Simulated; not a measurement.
The system is NiO2.

```xyz
3
Lattice="2.4377 -1.4070 0.0000 2.4377 1.4070 0.0000 -1.6073 0.0000 4.5253" Properties=species:S:1:pos:R:3 pbc="T T T"
Ni    0.0000    0.0000    0.0000
O     0.0413    0.0000    3.4800
O     3.2268    0.0000    1.0453
```

Alike in all runs: program unnamed; functional PBEsol; potentials or basis built-in PAW; cutoff 420 eV (not typed: the program's choice for these potentials); k mesh 9 × 9 × 5; occupations fermi-dirac, width 0.05 eV.

Starts and where they ended:

| start | free energy over the lowest (meV/atom) | net moment (μB) | site or absolute moments (μB) | gap |
| --- | --- | --- | --- | --- |
| collinear spin, ferromagnetic start of up to 1.5 μB; fixed moment 1.5 | 281.3 | 1.50 | Ni +0.85; O +0.28 | - |
| collinear spin, program default start; fixed moment 0 | 0.0 | 0.00 | - | - |
| collinear spin, ferromagnetic start of up to 1 μB; fixed moment 1 | 183.3 | 1.00 | Ni +0.58; O +0.18 | - |
| collinear spin, ferromagnetic start of up to 1.2 μB; fixed moment 1.2 | 222.8 | 1.20 | Ni +0.69; O +0.22 | - |
| collinear spin, ferromagnetic start of up to 0.8 μB; fixed moment 0.8 | 143.6 | 0.80 | Ni +0.46; O +0.14 | - |
| collinear spin, ferromagnetic start of up to 2 μB; fixed moment 2 | 376.5 | 2.00 | Ni +1.10; O +0.39 | - |
| collinear spin, ferromagnetic start of up to 0.5 μB; fixed moment 0.5 | 84.6 | 0.50 | Ni +0.29; O +0.09 | - |
| collinear spin, ferromagnetic start of up to 0.2 μB; fixed moment 0.2 | 29.1 | 0.20 | Ni +0.12; O +0.03 | - |

All polarised runs hold their moment fixed, so the table maps the energy against it. A still lower state may exist.

Caveats: the cell is far from rest, so the order of the states can change on relaxing; the total moment is fixed, so each spin has its own Fermi level; forces of over 1 eV/Å show positions far from the minimum, so gaps and moduli don't describe the material at rest; a cell with one magnetic atom can't hold antiferromagnetic order, which such compounds often take (some runs).

Time and hardware: 8 timed runs behind this (PBEsol single point; inputs of 3 atoms) needed 11 to 23 s of wall time each (median 17 s), on 2 threads of AMD EPYC (Zen 3). Launch command: `dft run input.yaml --threads 2 --pin off --max-ram 5632MiB --backend cpu --events-out ev --progress --plain --runs-dir out`. The hosts were shared, so the times are rough. The program was a development build.
